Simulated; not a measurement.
# Straining YOF

These are results of DFT PBEsol, scalar-relativistic, plane waves, PAW, not measurements. Run with 420 eV cutoff, 6×6×4 k-mesh, Gaussian smearing of 0.02 eV, no spin polarisation.

The relaxed crystal:

```
Y O F
1.0
     3.81087    0.00000    0.00000
     0.00000    3.81087    0.00000
     0.00000    0.00000    5.42144
Y O F
2 2 2
Direct
  0.50000 0.00000 0.71136
  0.00000 0.50000 0.28864
  0.00000 0.00000 0.50000
  0.50000 0.50000 0.50000
  0.50000 0.50000 0.00000
  0.00000 0.00000 0.00000
```

Deformation: c alone is stretched, the rest of the cell is held and the atoms relax, all within the symmetry that the strain leaves. Energies are extrapolated to zero smearing. Gaps are Kohn–Sham gaps over the whole zone.

```csv
strain (%),ΔE (meV/atom),a (Å),b (Å),c (Å),gap (eV)
-3.0,9.7,3.811,3.811,5.259,5.07
-2.0,4.3,3.811,3.811,5.313,5.06
-1.0,1.0,3.811,3.811,5.367,5.05
+0.0,0.0,3.811,3.811,5.421,5.03
+1.0,1.0,3.811,3.811,5.476,5.00
+2.0,4.0,3.811,3.811,5.530,4.97
+3.0,8.8,3.811,3.811,5.584,4.93
```

Problem. What stiffness (1/V) d²E/dε² at zero strain does a cubic fit over all points give?

Solution. A cubic fit gives (1/V) d²E/dε² = 252 GPa at zero strain (the elastic constant along c at held a and b).

Problem. How fast does the gap move with strain on either side?

Solution. -21 meV per percent on the compressed side and -27 meV per percent on the stretched side; it is indirect at -1.0 %, indirect at zero and indirect at +1.0 %.

Time and hardware: 14 of the runs behind this (inputs of 6 atoms) needed 5.8 to 17 s of wall time each (median 14 s), on one thread of Intel Xeon at 2.7 GHz. Of these: PBEsol single point, 5.8 s; PBEsol relaxation (6 runs), 13 to 17 s each. This isn't a like-for-like benchmark. The hosts were shared with other jobs. The program was a development build.
